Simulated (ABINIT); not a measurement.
# ErC2 (I4/mmm) in ABINIT: reference runs

Aim: a first look at ErC2 with PBE, on the cell as given.

Program: ABINIT 10.8.3 (patched build). These are calculated values, not measurements. Logs are shortened: lines on timing, memory, paths and dates and some standing lists are left out, and cuts for length are marked. The log counts tension as positive stress, the text compression.

## Step 1: The crystal as given

The structure is tetragonal, space group I4/mmm (No. 139). The conventional cell has a = 3.626 Å, b = 3.626 Å, c = 6.148 Å, α = 90.00°, β = 90.00°, γ = 90.00°. Er (site symmetry 4/mmm) is surrounded by 10 C at 2.42 to 2.65 Å. Around C (site symmetry 4mm) lie 1 C at 1.31 Å.

The cell comes from a database or a generator and needn't be the stable form of this composition.

## Step 2: Single point, PBE, collinear spin, ferromagnetic start

File run.abi:

```
pp_dirpath "./"
pseudos "Er.GGA_PBE-JTH.xml, C.GGA_PBE-JTH.xml"

structure "poscar:POSCAR"
natom 3

ecut 544.227725 eV
pawecutdg 40.0
pawovlp 30

kptopt 1
ngkpt 10 10 10
nshiftk 1
shiftk 0.0 0.0 0.0

ixc 11

nband 23
occopt 3
tsmear 0.00183747

nsppol 2
spinat
     0.0000000000     0.0000000000     3.0000000000
     0.0000000000     0.0000000000     0.0000000000
     0.0000000000     0.0000000000     0.0000000000

nstep 100
tolvrs 1.0e-9

iomode 3
prtwf 0
prtden 0
prteig 0
prtebands 0
enunit 1
```

File POSCAR:

```
ErC2
1.0
   -1.8128580000      1.8128580000      3.0740880000
    1.8128580000     -1.8128580000      3.0740880000
    1.8128580000      1.8128580000     -3.0740880000
Er C
1 2
Direct
    0.0000000000      0.0000000000      0.0000000000  Er
    0.3938530000      0.3938530000      0.0000000000  C
    0.6061470000      0.6061470000      0.0000000000  C
```

Potentials or basis: JTH PAW PBE v2.0.

Command:

```console
$ abinit run.abi > log 2>&1
```

run.abo:

```text
.Version 10.8.3 of ABINIT
 Symmetries : space group I4/m m m (#139); Bravais tI (body-center tetrag.)
================================================================================
 Values of the parameters that define the memory need of the present run
     intxc =       0    ionmov =       0      iscf =      17    lmnmax =      32
     lnmax =       8     mgfft =      32  mpssoang =       4    mqgrid =    3001
     natom =       3  nloc_mem =       2    nspden =       2   nspinor =       1
    nsppol =       2      nsym =      16    n1xccc =       1    ntypat =       2
    occopt =       3   xclevel =       2
       mpw =        1187          nfft =       32768          nkpt =         102
 PAW method is used; the additional fine FFT grid is defined by:
   mgfftf=        45    nfftf =     91125
================================================================================
================================================================================

--------------------------------------------------------------------------------
------------- Echo of variables that govern the present computation ------------
--------------------------------------------------------------------------------
 -outvars: echo values of preprocessed input variables --------
            acell      1.0000000000E+00  1.0000000000E+00  1.0000000000E+00 Bohr
              amu      1.67260000E+02  1.20110000E+01
             ecut      2.00000000E+01 Hartree
           enunit           1
                       outvar_i_n : Printing only first  50 k-points.
              ixc          11
                       outvar_i_n : Printing only first  50 k-points.
         kptrlatt       10    0    0      0   10    0      0    0   10
          kptrlen      6.85161025E+01
            natom           3
            nband          23
            ngfft          32      32      32
          ngfftdg          45      45      45
             nkpt         102
           nspden           2
           nsppol           2
            nstep         100
             nsym          16
           ntypat           2
                       prtocc : prtvol=0, do not print more k-points.
                       1.000000  1.000000  1.000000  1.000000  1.000000  1.000000
                       1.000000  1.000000  1.000000  1.000000  1.000000  1.000000
                       1.000000  1.000000  1.000000  0.000000  0.000000  0.000000
                       0.000000  0.000000  0.000000  0.000000  0.000000
                       1.000000  1.000000  1.000000  1.000000  1.000000  1.000000
                       1.000000  1.000000  1.000000  1.000000  1.000000  1.000000
                       1.000000  1.000000  1.000000  0.000000  0.000000  0.000000
                       0.000000  0.000000  0.000000  0.000000  0.000000
                       1.000000  1.000000  1.000000  1.000000  1.000000  1.000000
                       1.000000  1.000000  1.000000  1.000000  1.000000  1.000000
                       1.000000  1.000000  1.000000  0.000000  0.000000  0.000000
                       0.000000  0.000000  0.000000  0.000000  0.000000
                       1.000000  1.000000  1.000000  1.000000  1.000000  1.000000
                       1.000000  1.000000  1.000000  1.000000  1.000000  1.000000
[... 385 lines left out ...]
              =  0.529177210544  0.529177210544  0.529177210544 angstroms
 Fermi (or HOMO) energy (eV) =   4.22397   Average Vxc (eV)= -10.90372
 Eigenvalues (   eV  ) for nkpt= 102  k points, SPIN UP:
 kpt#   1, nband= 23, wtk=  0.00100, kpt=  0.0000  0.0000  0.0000 (reduced coord)
 -43.92510  -18.06475  -18.03518  -18.03518  -10.79984   -0.97014   -0.00913    1.57483
   1.57483    3.31850    3.31850    3.76910    4.08714    4.23892    4.55571    4.55571
   4.67286    4.67286    6.13331    8.10001    9.19419   13.74289   14.28623
 prteigrs : prtvol=0 or 1, do not print more k-points.

 Eigenvalues (   eV  ) for nkpt= 102  k points, SPIN DOWN:
 kpt#   1, nband= 23, wtk=  0.00100, kpt=  0.0000  0.0000  0.0000 (reduced coord)
 -43.95495  -18.16045  -18.16045  -17.87726  -10.80277   -0.96837   -0.03404    1.50336
   1.50336    3.19569    3.93399    3.95215    3.95215    3.98636    4.29666    4.29666
   4.67207    4.67207    6.12882    8.15542    9.09139   13.70537   14.28641
 prteigrs : prtvol=0 or 1, do not print more k-points.

--- !EnergyTerms
iteration_state     : {dtset: 1, }
comment             : Components of total free energy in Hartree
kinetic             :  1.75274072018602E+01
hartree             :  4.97560349468571E+01
xc                  : -9.29443076373328E+00
Ewald energy        : -1.31976396966345E+02
psp_core            :  1.07666377196905E+01
local_psp           : -1.10460414663743E+02
PAW spherical_terms : -3.25170674682104E+01
internal            : -2.06198229993623E+02
'-kT*entropy'       : -5.33464878549423E-03
total_energy        : -2.06203564642409E+02
total_energy_eV     : -5.61108484278270E+03
...

--- !EnergyTermsDC
iteration_state     : {dtset: 1, }
comment             : '"Double-counting" decomposition of free energy'
band_energy         : -6.36849548887490E+00
Ewald energy        : -1.31976396966345E+02
psp_core            :  1.07666377196905E+01
xc_dc               : -4.81043672633483E+01
PAW spherical_terms : -3.05156072653884E+01
internal            : -2.06198229264266E+02
'-kT*entropy'       : -5.33464878549423E-03
total_energy_dc     : -2.06203563913051E+02
total_energy_dc_eV  : -5.61108482293587E+03
...

--- !EnergyTermsWithPAWCore
iteration_state     : {dtset: 1, }
comment             : 'Components of total free energy, including PAW core contributions'
Total energy        : -1.31626627981978E+04
Total energy DC     : -1.31626627974685E+04
Total energy (eV)   : -3.58174301427367E+05
Total energy DC (eV): -3.58174301407520E+05
...

 Cartesian components of stress tensor (hartree/bohr^3)
  sigma(1 1)= -2.38946955E-04  sigma(3 2)=  0.00000000E+00
  sigma(2 2)= -2.38946955E-04  sigma(3 1)=  0.00000000E+00
  sigma(3 3)= -1.06689626E-04  sigma(2 1)=  0.00000000E+00

-Cartesian components of stress tensor (GPa)         [Pressure=  5.7330E+00 GPa]
- sigma(1 1)= -7.03006211E+00  sigma(3 2)=  0.00000000E+00
- sigma(2 2)= -7.03006211E+00  sigma(3 1)=  0.00000000E+00
- sigma(3 3)= -3.13891715E+00  sigma(2 1)=  0.00000000E+00

== END DATASET(S) ==============================================================
================================================================================

 -outvars: echo values of variables after computation  --------
            acell      1.0000000000E+00  1.0000000000E+00  1.0000000000E+00 Bohr
           etotal     -2.0620356391E+02
            fcart     -1.1564823173E-18 -1.1564823173E-18 -2.3129646346E-18
                       3.5440116965E-18  3.5440116965E-18  2.3606831502E-02
                      -2.3875293791E-18 -2.3875293791E-18 -2.3606831502E-02
            rprim     -3.4258051252E+00  3.4258051252E+00  5.8091844069E+00
                       3.4258051252E+00 -3.4258051252E+00  5.8091844069E+00
                       3.4258051252E+00  3.4258051252E+00 -5.8091844069E+00
           strten     -2.3894695453E-04 -2.3894695453E-04 -1.0668962557E-04
                       0.0000000000E+00  0.0000000000E+00  0.0000000000E+00
           xangst      0.0000000000E+00  0.0000000000E+00  0.0000000000E+00
                      -1.0939962991E-16  1.5581462171E-16  2.4214775621E+00
                       6.7690053594E-17  3.7434711724E-18  3.7266984379E+00
             xred      0.0000000000E+00  0.0000000000E+00  0.0000000000E+00
                       3.9385300000E-01  3.9385300000E-01  1.2801607129E-17
                       6.0614700000E-01  6.0614700000E-01  1.9701908469E-17
 Calculation completed.
```

Run time: 18 min. Hardware: 1 thread of AMD EPYC 7R13 (Zen 3), shared host; peak memory 0.3 GiB.

What came out:

* Free energy: -5611.0848 eV
* Pressure: 5.7 GPa
* Largest force: 1.214 eV/Å
* Band gap on the k mesh: none (metal or under the smearing width)
* Net moment: -0.08 μB per cell
* Site moments: Er -0.08; C -0.00 μB

Forces in eV/Å, atoms in the order of the input:
```
Er   0.000  0.000  0.000
C    0.000  0.000  1.214
C    0.000  0.000 -1.214
```

Levels at points of the mesh, in eV from the Fermi level:
Spin up:
| k point | band 11 | band 12 | band 13 | band 14 | band 15 | band 16 | band 17 | band 18 | band 19 | band 20 |
| --- | --- | --- | --- | --- | --- | --- | --- | --- | --- | --- |
| (0.00, 0.00, 0.00) | -0.91 | -0.45 | -0.14 | 0.01 | 0.33 | 0.33 | 0.45 | 0.45 | 1.91 | 3.88 |
| (0.50, 0.00, 0.00) | -0.96 | -0.57 | -0.44 | -0.06 | -0.04 | -0.01 | 3.22 | 4.04 | 5.00 | 5.60 |
| (0.50, 0.50, 0.00) | -1.01 | -0.85 | -0.43 | -0.18 | -0.09 | 0.00 | 0.01 | 3.73 | 6.37 | 7.56 |
| (0.50, 0.50, 0.50) | -0.88 | -0.50 | -0.38 | -0.03 | 0.12 | 0.12 | 0.44 | 4.78 | 5.00 | 5.00 |
Spin down:
```
           k point  band 12  band 13  band 14  band 15  band 16  band 17  band 18  band 19
(0.00, 0.00, 0.00)    -0.27    -0.27    -0.24     0.07     0.07     0.45     0.45     1.90
(0.50, 0.00, 0.00)    -0.70    -0.63    -0.39     0.01     0.02     3.18     4.06     5.01
(0.50, 0.50, 0.00)    -0.74    -0.68    -0.58    -0.13    -0.06     0.12     3.72     6.30
(0.50, 0.50, 0.50)    -0.55    -0.55    -0.29     0.10     0.10     0.43     4.79     5.00
```

Caveat: the atomic spheres overlap; the magnetic or orbital state may not be the lowest; spin-orbit coupling is left out, which moves the levels of the heavy elements; without U or exact exchange the f levels are misplaced, which can close gaps and shift moments and volumes; forces of over 1 eV/Å show positions far from the minimum, so gaps and moduli don't describe the material at rest. The state reached can hang on the start; a lower one may exist.
